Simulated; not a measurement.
# GeS₂: do energies and stresses tell the same story?

Theory: DFT PBEsol+D3(BJ), scalar-relativistic, plane waves, PAW.

Plane waves to 420 eV, a k mesh through Γ of 8×8×4 on the computed 6-atom cell and Gaussian smearing (0.02 eV); no spin polarisation.

Relaxed cell: P4_2/nmc, a = 3.450 Å, b = 3.450 Å, c = 10.332 Å, α = 90.00°, β = 90.00°, γ = 90.00°, 6 atoms in the primitive cell. This form isn't the usual stable structure of the compound.

Energies at zero smearing and pressures from the stress tensor, at volumes with shape and atoms relaxed:
```json
{"V (Å³/atom)": "18.033", "E − E(first) (meV/atom)": "0.00", "P (GPa)": "7.40"}
{"V (Å³/atom)": "18.648", "E − E(first) (meV/atom)": "-23.27", "P (GPa)": "4.85"}
{"V (Å³/atom)": "19.262", "E − E(first) (meV/atom)": "-37.78", "P (GPa)": "2.82"}
{"V (Å³/atom)": "19.877", "E − E(first) (meV/atom)": "-45.36", "P (GPa)": "1.24"}
{"V (Å³/atom)": "20.492", "E − E(first) (meV/atom)": "-47.62", "P (GPa)": "0.02"}
{"V (Å³/atom)": "21.107", "E − E(first) (meV/atom)": "-45.91", "P (GPa)": "-0.83"}
{"V (Å³/atom)": "21.721", "E − E(first) (meV/atom)": "-41.38", "P (GPa)": "-1.43"}
{"V (Å³/atom)": "22.541", "E − E(first) (meV/atom)": "-32.60", "P (GPa)": "-1.92"}
```

Problem. Check P = −dE/dV between neighbouring volumes, and get the bulk modulus from the pressures alone.

Solution. With 1 eV/Å³ = 160.2 GPa:
```
middle V (Å³/atom)  −ΔE/ΔV (GPa) mean P (GPa)
            18.340         6.064         6.123
            18.955         3.781         3.835
            19.570         1.978         2.028
            20.185         0.589         0.626
            20.799        -0.447        -0.406
            21.414        -1.181        -1.128
            22.131        -1.716        -1.672
```

The two differ by 0.06 GPa at most. The mean of two end pressures misses the average over a step by about ΔV² P″/12, up to 0.04 GPa here; with that taken off 0.03 GPa remains, from the finite cutoff, the mesh or the relaxation's tolerance. Around V = 20.492 Å³/atom, the two neighbours give B = −V ΔP/ΔV = 20.492 × 2.07 / 1.230 = 34.4 GPa, against B0 = 33.3 GPa from the Birch–Murnaghan fit of the energies, which describes these points poorly (B0' = 9.2).

Cost: 9 runs of about 7.2 core-minutes in all, on Arm Neoverse V1 (shared hosts).